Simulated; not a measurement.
How much do the gradients of VOF3 depend on the method?

Cell: a computed structure from the Materials Project (it need not be an observed phase), taken as it stands.

Space group P4_1 (No. 76); a = 5.8308, c = 8.1759 Å.

```
site  Wyckoff  site symmetry       x       y       z
   V       4a              1  0.0011  0.2740  0.0204
   O       4a              1  0.0222  0.7692  0.7238
  F9       4a              1  0.0157  0.2194  0.7690
 F10       4a              1  0.2244  0.5342  0.4801
 F11       4a              1  0.2255  0.4729  0.0090
```

One atom of each set is listed.

First run. Computed with an electronic-structure code: DFT, PBE, plane waves and PAW, scalar-relativistic, 420 eV cutoff, Γ-centred 4×4×3 k-points, Fermi–Dirac smearing 0.02 eV.

| site | V_zz (10²¹ V/m²) | η |
| --- | --- | --- |
| V | -4.59 | 0.70 |
| O | -1.30 | 0.85 |
| F9 | -6.29 | 0.84 |
| F10 | 7.85 | 0.47 |
| F11 | 6.12 | 0.27 |

Second run. The same atoms and settings, except that the functional is r2SCAN and the cutoff is 500 eV.

**Question.** What does the second run give?

**Answer.** 

| site | V_zz | η | change of V_zz |
| --- | --- | --- | --- |
| V | -4.36 | 0.72 | +0.23 |
| O | -1.12 | 0.67 | +0.18 |
| F9 | -6.43 | 0.86 | -0.14 |
| F10 | 8.52 | 0.43 | +0.67 |
| F11 | 6.75 | 0.23 | +0.63 |

The largest change of V_zz is on F10, from 7.85 to 8.52. In per cent, |V_zz| changes by -5 on V, -14 on O, +2 to +10 on F (all sites that start above 0.5). Where |V_zz| stays above 0.1, η moves most on O, from 0.85 to 0.67.

For the first run: The largest force is 1.0 eV/Å, so the atoms aren't at the calculated equilibrium and relaxing them would move these values.
For the second run: At this cell the r2SCAN pressure is -8 GPa, so with r2SCAN the cell would shrink if it were relaxed. The entry's cell may itself be off. The largest force is 1.4 eV/Å, so the atoms aren't at the calculated equilibrium and relaxing them would move these values.

Time and hardware: of two timed runs behind this (inputs of 20 atoms), the shorter took 56 s of wall time and the longer 1.9 min, on one thread of Arm Neoverse V1. Launch command: `dft run input.yaml --threads 1 --pin off --max-ram 2560MiB --backend cpu --events-out ev --progress --plain --runs-dir out`. The hosts were shared, so the times are rough. The program was a development build.
